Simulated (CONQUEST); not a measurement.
**TiS2 in CONQUEST: convergence with k mesh**

Crystal: TiS2.

```
Ti S
1.0
     3.41200    0.00000    0.00000
     0.00000    5.69500    0.00000
     0.00000    0.00000    5.90976
Ti S
2 4
Direct
  0.49205 0.02016 0.49694
  0.99205 0.02016 0.99694
  0.00345 0.76687 0.32320
  0.50345 0.76687 0.82320
  0.48882 0.27218 0.15749
  0.98882 0.27218 0.65749
```

The cell isn't the ideal one: atoms moved at random.

```yaml
Program: CONQUEST 1.3
Task: convergence study
Functional: PBE
Potentials_or_basis: PseudoDojo NC PBE, DZP, grid cutoff 150 Ha
k_mesh: 1 × 1 × 1
Occupations: fermi-dirac, width 0.05 eV
Spin: no spin polarisation
```

These are the settings of the first run; the series varies k mesh, with any setting tied to it.

Hardware: 1 thread of AMD EPYC 9B45 (Zen 5) (shared host).

**Question.** The values tried are 1 × 1 × 1, 2 × 1 × 1, 3 × 2 × 2, 4 × 2 × 2, 5 × 3 × 3, 6 × 4 × 4, 7 × 4 × 4, 8 × 5 × 5, 10 × 6 × 6, 11 × 7 × 7, loosest first. From which on does the gap on the mesh stay within 0.01 eV of the tightest run that finished?

**Answer.** From 3 × 2 × 2 on.

| k mesh | energy less the tightest run, at zero smearing (meV/atom) | pressure (GPa) | largest force (eV/Å) | gap on the mesh (eV) | SCF cycles | CPU time (s) | peak memory (GiB) |
| --- | --- | --- | --- | --- | --- | --- | --- |
| 1 × 1 × 1 | 1504.45 | 14.62 | 3.221 | 0.084 | 15 | 34 | 1.1 |
| 2 × 1 × 1 | 210.97 | 1.93 | 1.704 | 0.063 | 13 | 33 | 1.1 |
| 3 × 2 × 2 | 45.51 | 0.54 | 0.287 | 0.000 | 11 | 34 | 1.1 |
| 4 × 2 × 2 | 25.33 | 0.06 | 0.153 | 0.000 | 10 | 34 | 1.1 |
| 5 × 3 × 3 | 8.55 | 0.10 | 0.177 | 0.000 | 11 | 38 | 1.1 |
| 6 × 4 × 4 | 2.88 | 0.02 | 0.193 | 0.000 | 11 | 58 | 1.1 |
| 7 × 4 × 4 | 1.76 | 0.02 | 0.196 | 0.000 | 11 | 61 | 1.1 |
| 8 × 5 × 5 | 0.73 | 0.01 | 0.201 | 0.000 | 11 | 73 | 1.1 |
| 10 × 6 × 6 | 0.07 | 0.02 | 0.204 | 0.000 | 11 | 130 | 1.1 |
| 11 × 7 × 7 | 0.00 | 0.03 | 0.205 | 0.000 | 11 | 130 | 1.1 |

Against the tightest run, the energy stays within 1 meV/atom from 8 × 5 × 5 on; the pressure stays within 0.1 GPa from 4 × 2 × 2 on; the largest force stays within 0.005 eV/Å from 8 × 5 × 5 on. Meshes of other sizes hit other points, so gaps and Fermi surfaces needn't settle smoothly. The tightest run that finished is the yardstick and may itself not be fully converged.

Caveat, for the tightest run too: the basis of atomic orbitals isn't converged, which shifts pressures, moduli and gaps.
